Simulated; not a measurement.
GdCo3B2

Level of theory: DFT, r²SCAN, scalar-relativistic, collinear spin; plane waves to 500 eV with PAW datasets, 8×8×10 k-mesh, Gaussian smearing of 0.05 eV. The datasets are the program's generated set soft_2.

```yaml
crystal:
  lattice:
    - [5.06915, 0.00000, 0.00000]
    - [-2.53457, 4.37891, 0.00000]
    - [0.00000, 0.00000, 2.93297]
  atoms:
    - { symbol: Gd, position: [0.00000, 0.00000, 0.00000] }
    - { symbol: Co, position: [0.50000, 0.00000, 0.50000] }
    - { symbol: Co, position: [0.50000, 0.50000, 0.50000] }
    - { symbol: Co, position: [0.00000, 0.50000, 0.50000] }
    - { symbol: B, position: [0.33310, 0.66620, 0.00000] }
    - { symbol: B, position: [0.66690, 0.33380, 0.00000] }
```

The chain of runs began from a cell as deposited in COD, expanded in volume.

Magnetic state: ferrimagnetic, site spin moments Gd 7.08; Co 0.56, -0.62 μB.

The run above is the reference. The same cell was run again with other input settings; several of them aren't fit for production, so the rows show the settings' effect and aren't properties of the material.

| keys changed | outcome | ΔE (meV/atom) | P (GPa) | gap on the mesh (eV) | cell moment (μB) | largest force component (eV/Å) | SCF iterations | rough core-seconds | new warnings |
| --- | --- | --- | --- | --- | --- | --- | --- | --- | --- |
| none (reference) | converged | 0.0 | 0.0 | metal | 6.63 | 0.001 | – | – | – |
| scf.n_extra_bands: 8; basis.ecutwfc: 500 → "700 eV" | converged | -1.3 | 0.0 | metal | 6.63 | 0.001 | 21 | 160 | moment headroom below auto |
| hamiltonian.xc: "r2scan" → "lda" | converged | – | -11.3 | metal | 6.98 | 0.022 | 17 | 50 | – |
| hamiltonian.pseudopotentials: {"kind": "paw", "source": "jth"}; basis.ecutwfc: 500 → "700 eV" | refused | – | – | – | – | – | 0 | 0.1 | – |
| hamiltonian.hubbard: {"sites": [{"species": "Gd", "l": "f", "u_eff": 3.0}], "double_counting": "fll"}; scf.occupations.width: 0.05 → null; scf.occupations.method: "gaussian" → "tetrahedron" | converged | – | 0.6 | metal | 6.62 | 0.013 | 25 | 90 | band table not solved further; filled band counts differ across k points; tetrahedron derivatives may miss energy slope |
| hamiltonian.hubbard: {"sites": [{"species": "Gd", "l": "f", "u_eff": 4.0}], "double_counting": "fll"} | converged | – | 0.7 | metal | 6.66 | 0.015 | 20 | 130 | filled band counts differ across k points |
| scf.occupations.width: 0.05 → 0.1 | converged | 0.0 | 0.0 | metal | 6.64 | 0.007 | 20 | 100 | – |
| basis.ecutwfc: 500 → "500 eV"; scf.occupations.method: "gaussian" → "fermi_dirac"; scf.occupations.width: 0.05 → 0.005; hamiltonian.hubbard: {"sites": [{"species": "Gd", "l": "f", "u_eff": 3.0}], "double_counting": "fll"} | converged | – | 0.6 | metal | 6.67 | 0.013 | 21 | 130 | filled band counts differ across k points |

ΔE is the energy with the smearing extrapolated to zero. It is left out where the change alters the Hamiltonian or the spin treatment. The varied runs start from atomic densities (corrected by the program's trained start where that serves), with the default search for lower states unless a row changes it, while the reference went on from a saved state, so a magnet may end in another state whatever the setting.

(1) What happens with these changes: hamiltonian.hubbard: {"sites": [{"species": "Co", "l": "d", "u_eff": 1.0}], "double_counting": "fll"}?

Answer:

(1) outcome converged, P (GPa) 1.8, gap on the mesh (eV) metal, cell moment (μB) 6.59, largest force component (eV/Å) 0.004, SCF iterations 22, rough core-seconds 130, new warnings filled band counts differ across k points.

Of the reference: Without a U the 4f levels of Gd lie too near the Fermi level, so their share of the states there, and what hangs on it, is overstated. Spin–orbit coupling, which matters for such heavy elements, is left out. The run wasn't fully tested for a lower electronic state. Site moments are of spin, integrated over atomic spheres.

Hardware for the timed runs behind this: 4 threads of AMD EPYC 9B45 (Zen 5). The hosts were shared, and the program was a development build.
